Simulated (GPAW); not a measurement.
Ru:

```
Ru
1.0
     2.70580    0.00000    0.00000
    -1.35290    2.34329    0.00000
     0.00000    0.00000    4.28190
Ru
2
Direct
  0.66667 0.33333 0.75000
  0.33333 0.66667 0.25000
```

```yaml
Program: GPAW 26.7.0
Task: relaxation of cell and atoms
Functional: revTPSS
Dispersion: D3(BJ)
Potentials_or_basis: GPAW PAW data sets (gpaw-data 1.2.1)
Cutoff: 600 eV
Basis: pw
k_mesh: 8 × 8 × 5
Occupations: fermi-dirac, width 0.05 eV
Spin: no spin polarisation
```

At the start: pressure -15.8 GPa; volume 13.57 Å³/atom.

Q: Where does the relaxation end?

A: Over 5 steps the energy falls by 30.9 meV/atom and the volume is 12.96 Å³/atom (-4.6 %); space group P6_3/mmc (No. 194, to 0.05 Å).

Step by step:
```
step  energy change (eV)  largest force (eV/Å)  pressure (GPa)  volume (Å³)
   1              0.0000                0.0003          -15.77        27.15
   2             -0.0528                0.0003           -6.54        26.38
   3             -0.0617                0.0000            0.46        25.88
   4             -0.0618                0.0003           -0.01        25.91
   5             -0.0618                0.0002           -0.04        25.91
```

Final structure:
```
CELL_PARAMETERS angstrom
2.66330 0.00000 0.00000
-1.33165 2.30648 0.00000
0.00000 0.00000 4.21805
ATOMIC_POSITIONS crystal
Ru 0.66667 0.33333 0.75000
Ru 0.33333 0.66667 0.25000
```

Caveat: the real-space grid changes only in steps as the cell moves; the PAW data sets were made with another functional, which shifts forces and pressure a little; pairwise dispersion overbinds metals, which lowers pressure and volume.

The revTPSS+D3(BJ) cell relaxation behind this (2 atoms in its input) took 96 s of wall time on one thread of AMD EPYC 9R45 (Zen 5). The host was shared with other jobs, which can slow a run.
